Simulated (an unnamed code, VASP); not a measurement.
# AlP in VASP and in the unnamed code

```
Al P
1.0
     0.00000    2.66940    2.71695
     2.71695    0.00000    2.71695
     2.71695    2.66940    0.00000
Al P
1 1
Direct
  0.00000 0.00000 0.00000
  0.75000 0.75000 0.75000
```

Change from the starting cell: engineering shear strain xy +0.0000, normal strain along z -0.0175.

Alike in both runs: task single point; functional LDA; k mesh 10 × 10 × 10; occupations gaussian, width 0.05 eV; no spin polarisation.

|  | VASP | unnamed code |
| --- | --- | --- |
| version | VASP 6.6.1 | unnamed code |
| potentials or method | VASP PAW LDA potentials, release 64 (Al, P) | scalar-relativistic, plane waves, PAW |
| plane-wave cutoff (eV) | 520 | 420 |
| valence electrons in the cell | 8 | 8 |

VASP gave:

```
gap on the k mesh at the Fermi level (eV)       : 1.26
least direct gap on the mesh (eV)               : 3.34
pressure (GPa)                                  : 1.7
largest component of the traceless stress (GPa) : 0.71
```

What did the unnamed code give for the same quantities?

gap on the k mesh at the Fermi level (eV): 1.27; least direct gap on the mesh (eV): 3.32; pressure (GPa): 1.6; largest component of the traceless stress (GPa): 0.71.

The unnamed code warned: «pseudo_functional_mismatch».

A k mesh can miss the band edges.

Time and hardware:

- unnamed code: 3.2 s of wall time on 1 thread of an Arm Neoverse V2, started by `dft run input.yaml --threads 1 --pin off --max-ram 2048MiB --backend cpu --events-out ev --progress --plain --runs-dir out`.

Each run was timed once on a host shared with other jobs, which can slow it. A time includes anything else that the run computed. The unnamed code was a development build. These times show the scale of the cost.
